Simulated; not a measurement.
**ReH4NO4: field gradients at two levels of theory**

Cell: a computed structure from the Materials Project (it need not be an observed phase).

Space group I4_1/a:1 (No. 88); a = 6.2496, c = 12.2570 Å.

| site | Wyckoff | site symmetry | x | y | z |
| --- | --- | --- | --- | --- | --- |
| Re | 4a | -4.. | 0.0000 | 0.5000 | 0.2500 |
| H | 16f | 1 | 0.3730 | 0.9565 | 0.2000 |
| N | 4b | -4.. | 0.0000 | 0.0000 | 0.5000 |
| O | 16f | 1 | 0.6120 | 0.2011 | 0.8321 |

One atom of each set is listed; the run and its k-mesh use a cell of 20 atoms with edges of 7.56, 7.56, 7.56 Å.

First run. Method: Kohn–Sham DFT, PBE, plane waves and PAW, scalar-relativistic, 420 eV cutoff, Γ-centred 6×6×6 k-points, Fermi–Dirac smearing 0.02 eV.

```
site  V_zz (10²¹ V/m²)     η
  Re              0.44  0.00
   H              2.75  0.01
   N             0.074  0.00
   O              3.29  0.11
```

Second run. The same atoms and settings, except that the functional is r2SCAN and the cutoff is 500 eV.

**Question.** Given the first result, estimate the second.

**Answer.** 

```json
{"site": "Re", "V_zz": "0.64", "η": "0.00", "change of V_zz": "+0.20"}
{"site": "H", "V_zz": "2.67", "η": "0.01", "change of V_zz": "-0.08"}
{"site": "N", "V_zz": "0.057", "η": "0.00", "change of V_zz": "-0.02"}
{"site": "O", "V_zz": "3.55", "η": "0.09", "change of V_zz": "+0.26"}
```

The largest change of V_zz is on O, from 3.29 to 3.55. In per cent, |V_zz| changes by -3 on H, +8 on O (all sites that start above 0.5).

Spin–orbit coupling is left out, which by the program's warning shifts gradients at and beside heavy atoms such as Re by some per cent, and by up to a factor of two. The lattice is static: at room temperature ammonium may turn and average the couplings of its hydrogen.
For the first run: The largest force is 0.7 eV/Å, so the atoms aren't at the calculated equilibrium and relaxing them would move these values.
For the second run: At this cell the r2SCAN pressure is -6 GPa, so with r2SCAN the cell would shrink if it were relaxed. The entry's cell may itself be off. The largest force is 1.4 eV/Å, so the atoms aren't at the calculated equilibrium and relaxing them would move these values.

Of two timed runs behind this (inputs of 20 atoms), the shorter needed 34 s of wall time and the longer 65 s, on one thread of Intel Xeon Platinum 8375C (Ice Lake). Launch command: `dft run input.yaml --threads 1 --pin off --max-ram 2560MiB --backend cpu --events-out ev --progress --plain --runs-dir out`. The hosts were shared, so the times are rough. The program was a development build.
